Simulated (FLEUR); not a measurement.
Input of a FLEUR MaX-R8.1 (later development tree) run:

File inp.xml:

```xml
<?xml version="1.0" encoding="UTF-8" standalone="no"?>
<fleurInput fleurInputVersion="0.39">
   <comment>
      BiTeBr                                                                                              
   </comment>
   <calculationSetup>
      <cutoffs Kmax="4.1" Gmax="12.7" GmaxXC="12.7" numbands="0"/>
      <scfLoop itmax="60" minDistance="0.00001" maxIterBroyd="15" imix="Anderson" alpha="0.05" precondParam="0.0" spinf="2.0" sdNocoIR="T"/>
      <coreElectrons ctail="T" frcor="F" kcrel="0" coretail_lmax="0"/>
      <xcFunctional name="PBEs" relativisticCorrections="F"/>
      <magnetism jspins="1"/>
      <soc l_soc="F" theta="0.0" phi="0.0" spav="F"/>
      <expertModes spex="0" secvar="F"/>
      <geometryOptimization l_f="T" forcealpha="1.0" forcemix="BFGS" epsdisp="0.0005" epsforce="0.0002"/>
      <ldaU l_linMix="F" mixParam="0.05" spinf="1.0"/>
   </calculationSetup>
   <cell>
      <bzIntegration valenceElectrons="60.0" mode="hist" fermiSmearingEnergy="0.00183747">
         <kPointListSelection listName="default-1"/>
         <!-- k-points included here -->
         <xi:include xmlns:xi="http://www.w3.org/2001/XInclude" href="kpts.xml"> </xi:include>
      </bzIntegration>
      <!-- symmetry operations included here -->
      <xi:include xmlns:xi="http://www.w3.org/2001/XInclude" href="sym.xml"> </xi:include>
      <bulkLattice scale="1.0">
         <bravaisMatrix>
            <row-1>    8.1440112343220274     0.0000000000000000     0.0000000000000000</row-1>
            <row-2>   -4.0720056171610137     7.0529206176137400     0.0000000000000000</row-2>
            <row-3>    0.0000000000000000     0.0000000000000000    12.8648269041862626</row-3>
         </bravaisMatrix>
      </bulkLattice>
   </cell>
   <atomSpecies>
      <species name="Bismuth (Bi)" element="Bi" atomicNumber="83">
         <mtSphere radius="2.66" gridPoints="879" logIncrement="0.015"/>
         <atomicCutoffs lmax="10" lnonsphr="10"/>
         <electronConfig flipSpins="F">
[... 21 lines left out ...]
         <energyParameters s="5" p="5" d="5" f="4"/>
         <lo type="SCLO" l="1" n="4" eDeriv="0"/>
         <lo type="SCLO" l="1" n="4" eDeriv="1"/>
         <lo type="SCLO" l="2" n="4" eDeriv="0"/>
         <lo type="SCLO" l="2" n="4" eDeriv="1"/>
         <lo type="SCLO" l="0" n="5" eDeriv="2"/>
         <lo type="SCLO" l="3" n="4" eDeriv="2"/>
      </species>
      <species name="Bromine (Br)" element="Br" atomicNumber="35">
         <mtSphere radius="2.61" gridPoints="879" logIncrement="0.014"/>
         <atomicCutoffs lmax="10" lnonsphr="10"/>
         <electronConfig flipSpins="F">
            <coreConfig>(1s1/2) (2s1/2) (2p1/2) (2p3/2) (3s1/2) (3p1/2) (3p3/2)</coreConfig>
            <valenceConfig>(3d3/2) (3d5/2) (4s1/2) (4p1/2) (4p3/2)</valenceConfig>
            <stateOccupation state="(4p1/2)" spinUp="0.833333" spinDown="0.833333"/>
            <stateOccupation state="(4p3/2)" spinUp="1.666667" spinDown="1.666667"/>
         </electronConfig>
         <energyParameters s="4" p="4" d="4" f="4"/>
         <lo type="SCLO" l="2" n="3" eDeriv="0"/>
         <lo type="SCLO" l="2" n="3" eDeriv="1"/>
         <lo type="SCLO" l="0" n="4" eDeriv="2"/>
         <lo type="SCLO" l="1" n="4" eDeriv="2"/>
         <lo type="SCLO" l="3" n="4" eDeriv="2"/>
      </species>
   </atomSpecies>
   <atomGroups>
      <atomGroup species="Bismuth (Bi)">
         <relPos label="                   1">-.0043650000 -.0023430000 .0068740000</relPos>
         <force calculate="T" relaxXYZ="TTT"/>
      </atomGroup>
      <atomGroup species="Tellurium (Te)">
         <relPos label="                   2">.3359940000 -.3317310000 .2621770000</relPos>
         <force calculate="T" relaxXYZ="TTT"/>
      </atomGroup>
      <atomGroup species="Bromine (Br)">
         <relPos label="                   3">-.3332470000 .3380140000 -.2774650000</relPos>
         <force calculate="T" relaxXYZ="TTT"/>
      </atomGroup>
   </atomGroups>
   <output dos="F" band="F" slice="F">
      <checks vchk="F" cdinf="F"/>
      <bandDOS minEnergy="-.5*Htr" maxEnergy="0.5*Htr" sigma="0.015" storeEVData="T"/>
      <vacuumDOS vacdos="F" integ="F" star="F" nstars="0" locx1="0.0" locy1="0.0" locx2="0.0" locy2="0.0" nstm="0" tworkf="0.0"/>
      <unfoldingBand unfoldBand="F" supercellX="1" supercellY="1" supercellZ="1"/>
      <plotting iplot="0" polar="F">
         <plot TwoD="T" vec1="  1.0  0.0  0.0" vec2="  0.0  1.0  0.0" vec3="  0.0  0.0  1.0" zero="  0.0  0.0  0.0" file="plot"/>
      </plotting>
      <chargeDensitySlicing numkpt="0" minEigenval="0.0" maxEigenval="0.0" nnne="0" pallst="F"/>
      <specialOutput eonly="F"/>
      <moessbauerParams electricFieldGradient="T" isomerShift="T" coreHyperfine="T" valenceHyperfine="T"/>
      <magneticCircularDichroism mcd="F" energyLo="-10.0" energyUp="0.0"/>
   </output>
  <!-- We include the file relax.xml here to enable relaxations (see documentation) -->
  <xi:include xmlns:xi="http://www.w3.org/2001/XInclude" href="relax.xml"> <xi:fallback/> </xi:include>
</fleurInput>
```

File crystal.txt:

```
BiTeBr
&input cartesian=F /
4.3096251506  0.0000000000  0.0000000000
-2.1548125753  3.7322448612  0.0000000000
0.0000000000  0.0000000000  6.8077732200
1.8897261246
1.0 1.0 1.0

3
83 -0.0043650000  -0.0023430000  0.0068740000
52 0.3359940000  0.6682690000  0.2621770000
35 0.6667530000  0.3380140000  0.7225350000

&kpt div1=7 div2=7 div3=4 gamma=T /
```

Potentials or basis: all-electron, FLAPW.

Command:

```sh
$ inpgen -f crystal.txt -profile fastHighL
$ # inp.xml edited to the form shown
$ mpirun -n 4 fleur_MPI -pe_per_kpt 1
```

(1) Estimate the largest force.

(2) Predict the band gap on the k mesh.

Results:

(1) 0.310 eV/Å.

(2) 1.18 eV, direct.

Caveat: spin-orbit coupling is left out, which as a rule narrows the gap of such compounds by several tenths of an eV; an odd mesh through Γ misses points on the zone boundary, where band edges often lie.

Timing: the PBEsol single point behind this (3 atoms in its input) took 6.2 min of wall time on 4 MPI ranks of AMD EPYC 9R45 (Zen 5). Launch command: `inpgen -f crystal.txt -profile fastHighL; mpirun -n 4 fleur_MPI -pe_per_kpt 1`. The host was shared, so the time is rough.
